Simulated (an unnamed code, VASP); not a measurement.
## Two plane-wave programs on HgS

The input INCAR:

```
PREC = Accurate
ENCUT = 520
EDIFF = 1E-7
ISMEAR = 0
SIGMA = 0.05
LREAL = False
LASPH = True
NELM = 60
ALGO = Fast
ISIF = 2
LWAVE = False
LCHARG = False
GGA = PE
IVDW = 12
NBANDS = 16
```

KPOINTS

```
Automatic mesh
0
Gamma
  12 12 12
```

POSCAR

```
HgS
1.0
    0.0000000000      2.7079911987      2.7079911987
    2.7079911987      0.0000000000      2.7079911987
    2.7079911987      2.7079911987      0.0000000000
Hg S
1 1
Direct
    0.0000000000      0.0000000000      0.0000000000
    0.5000000000      0.5000000000      0.5000000000
```

Input for the unnamed code:

```yaml
crystal:
  lattice:
    - [0.0, 2.7079911987, 2.7079911987]
    - [2.7079911987, 0.0, 2.7079911987]
    - [2.7079911987, 2.7079911987, 0.0]
  atoms:
    - { symbol: Hg, position: [0.0, 0.0, 0.0] }
    - { symbol: S, position: [0.5, 0.5, 0.5] }
basis:
  ecutwfc: 420
  ecutrho_ratio: 4
kpoints:
  mp_grid: { grid: [12, 12, 12] }
hamiltonian:
  xc: pbe
  dispersion: d3bj
scf:
  occupations: { method: gaussian, width: 0.05 }
output:
  forces: true
  stress: true
  eigenvalues: true
```

Alike in both runs: task single point; functional PBE; dispersion D3(BJ); k mesh 12 × 12 × 12; occupations gaussian, width 0.05 eV; no spin polarisation.

|  | VASP | unnamed code |
| --- | --- | --- |
| version | VASP 6.6.1 | unnamed code |
| potentials or method | VASP PAW PBE potentials, release 64 (Hg, S) | scalar-relativistic, plane waves, PAW |
| plane-wave cutoff (eV) | 520 | 420 |
| valence electrons in the cell | 18 | 26 |

The unnamed code gave:

```
gap on the k mesh at the Fermi level (eV) : none
pressure (GPa)                            : 3.3
```

What did VASP give for the same quantities?

gap on the k mesh at the Fermi level (eV): none; pressure (GPa): 3.8.

A gap of «none» marks a metal or a gap that the smearing closes. The two sets of potentials don't hold the same shells in valence.

Caveats: pairwise dispersion overbinds metals, which lowers pressure and volume. The runs have no spin-orbit coupling, so splittings on Hg are missing.

How long it took:

- unnamed code: 1.1 s of wall time on 1 thread of an AMD EPYC 9R45 (Zen 5), started by `dft run input.yaml --threads 1 --pin off --max-ram 2560MiB --backend cpu --events-out ev --progress --plain --runs-dir out`.

Each run was timed once on a shared host, so it is rough. A time includes anything else that the run computed. The unnamed code was a development build. These times show the scale of the cost.
